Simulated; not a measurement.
**BN (hexagonal boron nitride): relaxing cell and atoms and phonons**

The task, for BN (hexagonal boron nitride): 3 runs in a chain (relaxing cell and atoms and phonons).

Program: an electronic-structure code. Level of theory: DFT LDA, scalar-relativistic, plane waves, PAW. These are calculated values, not measurements.

**Measured values to compare with.**

Q: Is the gap direct or indirect, and at what energy does it appear?

A: In bulk crystals it is indirect. Photoluminescence at 8 K from crystals grown at high pressure and temperature shows phonon-assisted lines at 5.76, 5.79, 5.86 and 5.89 eV, which the authors take as proof of an indirect gap [3]. Reflectance of a bulk crystal at 10 K has a maximum at 6.1 eV, assigned to direct excitons [6]. A film laid down on sapphire by pulsed laser deposition absorbs most strongly near 214 nm at room temperature, and a Tauc plot was read as a direct gap of about 5.95 eV [8]. That reading is doubtful as a band gap, since the Tauc construction assumes band-to-band absorption without excitonic effects and the edge here is strongly excitonic. An exciton lies below the quasiparticle gap of its own kind, direct or indirect, by its binding energy, some tenths of an eV, and the phonon-assisted lines lie lower still by the energy of the emitted phonon.

Q: How wide are the valence bands?

A: Angle-resolved photoemission at 25 K, on a bulk-like flake exfoliated onto Nb-doped TiO₂, gives 6.8 eV for the π band and 19.4 eV for the π and σ bands together [5].

Q: What are the zone-centre phonon frequencies?

A: The high-frequency in-plane E₂g Raman mode lies at 1366.6 ± 0.2 cm⁻¹ as a mean over six bulk crystals [1], and at 1365.46 ± 0.04 cm⁻¹ in a floating-zone crystal of natural isotopic composition at 295 K [2]. The difference of 1.1 cm⁻¹ exceeds both stated errors and may come from spectrometer calibration. The interlayer shear mode of the same floating-zone crystal is at 51.78 ± 0.09 cm⁻¹ [2]. The infrared-active in-plane E₁u TO mode, fitted to room-temperature reflectance of three epitaxial films on sapphire between 8 and 60 nm thick, falls between 1367.15 and 1368.66 cm⁻¹ [7]; strain may contribute to this spread.

Q: How strongly do the layers bind?

A: Force microscopy on small mesas in ambient air at room temperature gives a cohesion energy of 0.326 ± 0.026 J/m² when the layers are pulled apart and 0.372 ± 0.015 J/m² when they are sheared [4]. The authors suggest that a little friction raises the shear result [4]. The first value is therefore the better one to set beside a calculated interlayer binding energy.

Q: What does pressure do?

A: Earlier work quoted in [3] found that the absorption edge moves down by 36 ± 1 meV/GPa up to 2.3 GPa. Other earlier measurements, also quoted there, show the high- and low-frequency E₂g modes rising by about 4 and 5 cm⁻¹/GPa between 0 and 11 GPa, and place the change to wurtzite BN near 13 GPa [3]. That pressure probably marks a kinetic onset on compression, so it is not a test of the enthalpy crossing between the two phases.

Sources

[1] "Raman Signature and Phonon Dispersion of Atomically Thin Boron Nitride" (2020, arXiv:2008.01656)
[2] "Growth of hexagonal BN crystals by traveling-solvent floating zone" (2024, arXiv:2412.17195)
[3] "Spontaneous emission of color centers at 4eV in hexagonal boron nitride under hydrostatic pressure" (2019, arXiv:1905.07985)
[4] "Direct measurements of interfacial adhesion in 2D materials and van der Waals heterostructures in ambient air" (2020, doi:10.1038/s41467-020-19411-7)
[5] "Electronic Structure of Exfoliated and Epitaxial Hexagonal Boron Nitride" (2018, arXiv:1807.11252)
[6] "Direct band-gap crossover in epitaxial monolayer boron nitride" (2019, doi:10.1038/s41467-019-10610-5)
[7] "Temperature induced giant shift of phonon energy in epitaxial boron nitride layers" (2022, arXiv:2204.12905)
[8] "Unidirectional domain growth of hexagonal boron nitride thin films" (2022, arXiv:2208.09469)

The values used for the comparison:

A printed reference work, textbook reports, for a bulk crystal of BN: lattice constant a 2.504 Å; lattice constant c 6.6612 Å.

How close the calculation comes is told below.

## Step 1: The structure to begin with

The structure is hexagonal, space group P6_3/mmc (No. 194). The conventional cell has a = 2.504 Å, b = 2.504 Å, c = 6.661 Å, α = 90.00°, β = 90.00°, γ = 120.00°. B (site symmetry -6m2) is surrounded by 3 N at 1.45 Å. Around N (site symmetry -6m2) lie 3 B at 1.45 Å.

Structure file:

```
CELL_PARAMETERS angstrom
2.50400 0.00000 0.00000
-1.25200 2.16853 0.00000
0.00000 0.00000 6.66100
ATOMIC_POSITIONS crystal
B 0.33333 0.66667 0.25000
N 0.66667 0.33333 0.25000
N 0.33333 0.66667 0.75000
B 0.66667 0.33333 0.75000
```

## Step 2: Relaxing cell and atoms: BN (hexagonal boron nitride), no spin

File input.yaml:

```yaml
crystal:
  lattice:
    - [2.504, 0.0, 0.0]
    - [-1.252, 2.1685276111, 0.0]
    - [0.0, 0.0, 6.661]
  atoms:
    - { symbol: B, position: [0.3333333333, 0.6666666667, 0.25] }
    - { symbol: "N", position: [0.6666666667, 0.3333333333, 0.25] }
    - { symbol: "N", position: [0.3333333333, 0.6666666667, 0.75] }
    - { symbol: B, position: [0.6666666667, 0.3333333333, 0.75] }
scf:
  occupations: { method: fixed }
output:
  forces: true
  stress: true
  eigenvalues: true
  write_density: true
  write_potential: true
  elf: true
  volumetric_format: npy
hamiltonian:
  xc: lda
kpoints:
  mp_grid: { grid: [12, 12, 4] }
basis:
  ecutwfc: 560
relax:
  f_tol: 0.002
  max_steps: 60
  cell: { stress_tol: 0.005 }
```

Command:

```
$ dft run input.yaml --threads 4 --pin off --max-ram 8192MiB --backend cpu --events-out ev --progress --plain --runs-dir out
```

Standard output, cut to the lines that bear on the results:

```text
Warning: RAYON_NUM_THREADS=4 ignored (pool sized by the plan → 4); use --threads N
[...]
Pseudopotentials: kind: paw
Pseudopotential: B, paw, valence charge 3, recommended cutoff 420 eV (normal), B.paw
Pseudopotential: N, paw, valence charge 5, recommended cutoff 420 eV (normal), N.paw
Functional definition: SPW92
[...]
Crystal: 4 atoms, lattice volume = 36.169 Å³
Basis set: ecut = 560 eV, 1069 PW (Γ)
Bands: 12, of which v1, the nominal top of the filled ones, is band 8 counted from 1 (7 counted from 0)
Symmetry: 24 space group operations
Space group: P63/mmc (ITA 194), of the structure as read, at distance tolerance 3.3e-5 Å
k-points: 57 of 576
[...]
SCF iter   1: F=—  HF=-1052.705029 eV  |F-HF|=—  |Δ(HF+E_count)|=         —  Δρ=8.85e-3  dr2=2.44e-2  ethr=1.77e-3  ⟨swp⟩=5.0  Hψ=3564  notcnv=0  defer=102
[...]
relax step   1: F+E_penalty+E_count = -1052.69805530 eV  Δ(F+E_penalty+E_count) = +0.000e0 eV  max|allowed force component| = 2.972e-16 eV/Å  Δτ_max = 0.0000 Å  P = -4.560 GPa  Ω = 36.169 Å³  (6 SCF iters, dr2 threshold 1.00e-7 eV, accepted)
[...]
relax step   5: F+E_penalty+E_count = -1052.70891814 eV  Δ(F+E_penalty+E_count) = -6.877e-7 eV  max|allowed force component| = 2.232e-16 eV/Å  Δτ_max = 0.0000 Å  P = -0.002 GPa  Ω = 34.835 Å³  energy of the carried Pulay correction = +8.435e-5 eV  (4 SCF iters, dr2 threshold 1.69e-9 eV, accepted)
[...]
SCF converged after 5 iterations
Free energy (F): -1052.708815 eV
[...]
E sigma→0 (E₀):  -1052.708815 eV
Fermi energy:    4.825534 eV
[...]
--- Forces (eV/Å), atoms counted from 1 ---
  atom   1  B      0.00000000    -0.00000000     0.00000000
  atom   2  N     -0.00000000     0.00000000     0.00000000
  atom   3  N     -0.00000000    -0.00000000     0.00000000
  atom   4  B     -0.00000000     0.00000000     0.00000000
[...]
--- Stress (GPa, compression-positive) ---
        0.002957      -0.000000       0.000000
       -0.000000       0.002957       0.000000
        0.000000       0.000000       0.002009
  P = ⅓ Tr σ = 0.0026 GPa (0.026 kbar)
--- Band table (eV; the first three rows and the last of 57) ---
  k-point 0: bands = ["-12.9130", "-12.5431", "-1.7092", "0.7330", "3.4918", "3.4918", "3.5374", "3.5374", "9.9130", "15.1789", "16.4057", "16.4057"]
[...]
--- Relaxed structure (5 steps of the walk, 5 accepted, 1 SCFs on fresh bases) ---
  F+E_penalty+E_count = -1052.70881522 eV   max|allowed force component| = 2.961e-16 eV/Å   (the final SCF, on the basis selected at the relaxed cell)
  cell:  # Å, volume = 34.8348 Å³
    - [2.4890389570138693, 0.0, 0.0]
    - [-1.2445194785069347, 2.155570967783134, 0.0]
    - [0.0, 0.0, 6.492603415002445]
  atoms:
    - { symbol: B, position: [0.3333333333333333, 0.6666666666666666, 0.25] }
    - { symbol: N, position: [0.6666666666666666, 0.3333333333333333, 0.25] }
    - { symbol: N, position: [0.3333333333333333, 0.6666666666666666, 0.7499999999999999] }
    - { symbol: B, position: [0.6666666666666666, 0.3333333333333333, 0.7499999999999999] }
```

Run time: 3.9 s. Hardware: 4 threads of Intel Xeon Platinum 8375C at 2.90GHz (Ice Lake), shared host; peak memory 0.4 GiB.

Relaxation path:

| step | E - E(step 1) (eV/cell) | largest force component (eV/Å) | pressure (GPa) | volume (Å³) |
| --- | --- | --- | --- | --- |
| 1 | 0.0000 | 0.0000 | -4.56 | 36.17 |
| 2 | -0.0092 | 0.0000 | -1.73 | 35.43 |
| 3 | -0.0109 | 0.0000 | 0.12 | 34.84 |
| 4 | -0.0109 | 0.0000 | 0.01 | 34.84 |
| 5 | -0.0109 | 0.0000 | 0.00 | 34.83 |
| 6 | -0.0108 | 0.0000 | 0.00 | 34.83 |

Step 1 is the start. Step 6 repeats the geometry before it on a plane-wave basis chosen anew for that cell, so its energy need not be comparable with the rows above.

|  | before | after | change |
| --- | --- | --- | --- |
| a (Å) | 2.504 | 2.489 | -0.6 % |
| b (Å) | 2.504 | 2.489 | -0.6 % |
| c (Å) | 6.661 | 6.493 | -2.5 % |
| volume (Å³/atom) | 9.04 | 8.71 | -3.7 % |
| shortest distance (Å) | 1.446 | 1.437 | -0.6 % |
| space group (0.01 Å) | P6_3/mmc | P6_3/mmc | same |

The run keeps the 24 symmetry operations of the start, so it could not have lowered the symmetry.

Density in a lattice plane of the grid's cell (edges 2.49 and 6.49 Å, at 0.333 of the third edge), which holds N and B.

Ten even steps from ' ' (0.03 e/Å³) to '@' (3.68 e/Å³):
```
                    
                    
                    
::::::::::........::
::::::::::::..  ..::
::::::::::........::
    ..              
                    
                    
                    
                    
                    
        ..::----::..
::......--++%%%%**--
::....::==##@@@@%%++
::......--++%%%%**--
        ..::----::..
                    
                    
                    
```
Columns run along the first of these edges and rows up along the second, over one cell in 10 and 20 even steps from the bottom left corner. Atoms in the plane (fractional): N at (0.67, 0.25), B at (0.67, 0.75).

ELF in the same plane.

Ten even steps from ' ' (0.01) to '@' (0.82):
```
..........          
==========--::::----
####**##**++--::==**
%%%%%%%%%%++..  --##
@@%%%%@@%%++    ::%%
%%%%%%%%%%++..  --##
##****##**++--::==**
==========--::::----
..........          
                    
..      ..::----::..
==::..--++##%%%%##**
##==--**%%@@@@@@@@@@
%%++==##@@@@**++%%@@
@@++==%%@@##::  ++@@
%%++==##@@@@**++%%@@
##==--**%%@@@@@@@@@@
==::..--++##%%%%##**
..      ..::------::
                    
```
Columns run along the first of these edges and rows up along the second, over one cell in 10 and 20 even steps from the bottom left corner. Atoms in the plane (fractional): N at (0.67, 0.25), B at (0.67, 0.75).

Both are smooth fields of the valence electrons: close to the nuclei they are not physical.

Maxima of ELF outside the ion cores: 0.92 on the B–N line, 0.6 Å from B.

## Step 3: Phonons

It takes the final geometry of step 2.

File input.yaml:

```yaml
crystal:
  lattice:
    - [2.489038957, 0.0, 0.0]
    - [-1.2445194785, 2.1555709678, 0.0]
    - [0.0, 0.0, 6.492603415]
  atoms:
    - { symbol: B, position: [0.3333333333, 0.6666666667, 0.25] }
    - { symbol: "N", position: [0.6666666667, 0.3333333333, 0.25] }
    - { symbol: "N", position: [0.3333333333, 0.6666666667, 0.75] }
    - { symbol: B, position: [0.6666666667, 0.3333333333, 0.75] }
scf:
  occupations: { method: fixed }
output:
  eigenvalues: true
hamiltonian:
  xc: lda
kpoints:
  mp_grid: { grid: [12, 12, 4] }
basis:
  ecutwfc: 560
phonons:
  method: dfpt
  dielectric: false
  eigenvectors: true
  rigid_motions: translations
```

Command:

```
$ dft run input.yaml --threads 4 --pin off --max-ram 8192MiB --backend cpu --events-out ev --progress --plain --runs-dir out
```

Standard output:

```text
Warning: RAYON_NUM_THREADS=4 ignored (pool sized by the plan → 4); use --threads N
zone centre: on kpoints.mp_grid the ground state, and the responses unless they are solved on pairs of k-points, stand on 129 of the mesh's 576 k-points, reduced under 4 symmetry operations, with k and −k counted as one. Each operation leaves every solved displacement unchanged or reverses it
Engine: dft, x86_64-unknown-linux-gnu
[... 4 set-up lines as earlier in the session ...]
  exchange = slater_x
  correlation = pw_c
Crystal: 4 atoms, lattice volume = 34.835 Å³
Basis set: ecut = 560 eV, 1045 PW (Γ), exchange–correlation on 40×40×108 points (8 copies of the dense FFT grid, shifted against one another)
Bands: 12, of which v1, the nominal top of the filled ones, is band 8 counted from 1 (7 counted from 0)
[... 1 set-up line as earlier in the session ...]
k-points: 129 of 576 (irreducible under 4 space group operations, time reversal used)
Non-local potential: B, projectors of the file, l = 0: 2, l = 1: 2, l = 2: 1
Non-local potential: N, projectors of the file, l = 0: 2, l = 1: 2, l = 2: 1
PAW form: soft (Blöchl's): semilocal exchange-correlation on the pseudo side does not see the compensation charge
PAW frozen core: B, regenerated for the run's functional, and the local potential with it (the file was generated under x = pbe(κ = 0.804, μ = 0.2195149727645171), c = pbe(β = 0.06672455060314922))
PAW frozen core: N, regenerated for the run's functional, and the local potential with it (the file was generated under x = pbe(κ = 0.804, μ = 0.2195149727645171), c = pbe(β = 0.06672455060314922))
PAW one-centre angular grid: B, 110 points (default); XC on 64 Gauss nodes
PAW one-centre angular grid: N, 110 points (default); XC on 64 Gauss nodes
Initial density: superposition of atomic densities (neutral atoms: chi_scale 0, normalization atom), corrected by the library's trained network
Initial wavefunctions: pseudopotential atomic-orbital guess
Functional: x = slater, c = lda
SCF iter   1: F=—  HF=-1052.715245 eV  |F-HF|=—  |Δ(HF+E_count)|=         —  Δρ=8.58e-3  dr2=2.24e-2  ethr=1.77e-3  ⟨swp⟩=4.9  Hψ=8004  notcnv=0  defer=221
preconditioner: auto → none  [insulator: Δε(μ)=3.959 eV  Ē_g=15.749 eV  n_scr=4 (ndim 8)  ℏωp=25.2 eV  f_vac=0.015  ε∞_Penn≈3.6]
SCF iter   2: F=—  HF=-1052.709660 eV  |F-HF|=—  |Δ(HF+E_count)|=   5.59e-3  Δρ=4.11e-3  dr2=2.45e-3  ethr=1.40e-4  ⟨swp⟩=3.0  Hψ=3753  notcnv=0  defer=258
SCF iter   3: F=—  HF=-1052.708910 eV  |F-HF|=—  |Δ(HF+E_count)|=   7.50e-4  Δρ=1.61e-3  dr2=3.61e-4  ethr=1.53e-5  ⟨swp⟩=2.1  Hψ=2625  notcnv=0  defer=258
SCF iter   4: F=—  HF=-1052.708818 eV  |F-HF|=—  |Δ(HF+E_count)|=   9.13e-5  Δρ=3.14e-4  dr2=1.55e-5  ethr=2.25e-6  ⟨swp⟩=1.0  Hψ=1548  notcnv=0  defer=106
SCF iter   5: F=—  HF=-1052.708817 eV  |F-HF|=—  |Δ(HF+E_count)|=   1.75e-6  Δρ=2.78e-5  dr2=1.08e-7  ethr=9.66e-8  ⟨swp⟩=2.1  Hψ=2582  notcnv=0  defer=17
SCF iter   6: F=—  HF=-1052.708816 eV  |F-HF|=—  |Δ(HF+E_count)|=   2.88e-7  Δρ=8.77e-6  dr2=8.96e-9  ethr=6.77e-10  ⟨swp⟩=2.5  Hψ=2460  notcnv=0  defer=15
SCF iter   7: F=-1052.708816 eV  HF=-1052.708816 eV  |F-HF|=5.55e-11  |Δ(HF+E_count)|=   3.51e-9  Δρ=8.62e-7  dr2=8.66e-11  ethr=1.00e-12  ⟨swp⟩=6.1  Hψ=10360  notcnv=0
SCF 1 converged in 7 iterations: F = -1052.708816 eV  dr2 = 8.66e-11
DFPT response loops at Γ: preconditioner auto → Resta (q_TF=auto, 2.396 Å⁻¹)  ε∞=3.8 (no band partly filled); β = 1.00, the filter's whole step (`scf.mixing.beta` (0.50) is not read by the response loops at its default; to damp them type it under 1.00, their step now; it binds the ground state too); Broyden in place of MSR1
SCF converged after 7 iterations
Free energy (F): -1052.708816 eV
Harris-Foulkes:  -1052.708816 eV  (|F-HF|=5.55e-11)
Internal energy: -1052.708816 eV  (E = F + TS)
E sigma→0 (E₀):  -1052.708816 eV
Fermi energy:    4.825533 eV
--- Per-component energies (eV) ---
  E_band       = -36.733822
  E_kinetic    = 367.300700
  E_local      = -676.090130  (includes V_loc(G=0)·N_el)
  E_nonlocal   = 120.395911
  E_hartree    = 214.135320
  E_xc         = -182.467049
  E_vxc        = -227.546781  (∫ρ·V_xc dr)
  E_paw        = -383.795644  (= ΣΔE_a)
  E_vpaw       = -49.064150  (= ΣTr[D̂ρ^β])
  E_aug_tail   = 0.000020  (compensation charges beyond the density's cutoff)
  E_ewald      = -512.439702
  E_core_change = 0.251757  (= ΣΔE_core)
  E_smearing   = -0.000000  (= −TS)
  E_closure    = 0.000000  (closes the sum)
  Σ components = -1052.708816   (vs F -1052.708816, Δ=0.00e0)
--- Band table (eV; the first three rows and the last of 129) ---
  k-point 0: bands = ["-12.9130", "-12.5431", "-1.7092", "0.7330", "3.4918", "3.4918", "3.5374", "3.5374", "9.9130", "15.1789", "16.4057", "16.4057"]
  k-point 1: bands = ["-12.8624", "-12.6012", "-1.4148", "0.2827", "3.4985", "3.4985", "3.5307", "3.5307", "10.6818", "14.3259", "16.4270", "16.4270"]
  k-point 2: bands = ["-12.7355", "-12.7355", "-0.6378", "-0.6378", "3.5146", "3.5146", "3.5146", "3.5146", "12.4710", "12.4710", "16.4791", "16.4791"]
  k-point 128: bands = ["-9.6942", "-9.6942", "-2.8133", "-2.8133", "-1.0562", "-1.0562", "3.6225", "3.6225", "10.4361", "10.4361", "16.7668", "16.7668"]
--- Phonons (Γ-DFPT): 4 representative perturbations + reference, on 129 of 576 k-points (Σ response iterations 12) ---
  k mesh reduced under 4 symmetry operations, with k and −k counted as one. Each operation leaves every solved displacement unchanged or reverses it
  ASR residual: 6.679e-4 → 0.000e0 eV/Å²; symmetrization residual: 9.235e-7 eV/Å²
  ASR residual per site (eV/Å²): 1.46e-4 6.68e-4 6.68e-4 1.46e-4
  Γ frequencies (cm⁻¹): 0.00 0.00 0.00 50.00 50.00 112.99 751.48 810.68 1383.91 1383.91 1383.97 1383.97
  non-analytic LO–TO correction: not included (Born effective charges unavailable; polar crystals: no LO–TO splitting at Γ)
```

It took 7.5 s on 4 threads of Intel Xeon Platinum 8375C at 2.90GHz (Ice Lake), shared host; peak memory 0.61 GiB.

The optical modes at Γ, the three translations left out (i: imaginary):

```
cm⁻¹    meV  modes
  50    6.2      2
 113   14.0      1
 751   93.2      1
 811  100.5      1
1384  171.6      2
1384  171.6      2
```

Displacements in the lowest optical mode (50 cm⁻¹), eigenvector over the root of the mass, scaled so that the longest move is 1. It is one member of a degenerate level, so its direction within the level is arbitrary.

```
atom      x      y     z
  B1  -1.00  -0.05  0.00
  N2  -1.00  -0.05  0.00
  N3   1.00   0.05  0.00
  B4   1.00   0.05  0.00
```

Displacements in the highest mode (1384 cm⁻¹), eigenvector over the root of the mass, scaled so that the longest move is 1. It is one member of a degenerate level, so its direction within the level is arbitrary.

```
atom      x     y     z
  B1   1.00  0.00  0.00
  N2  -0.77  0.00  0.00
  N3  -0.77  0.00  0.00
  B4   1.00  0.00  0.00
```

[end of part 1 of 2]
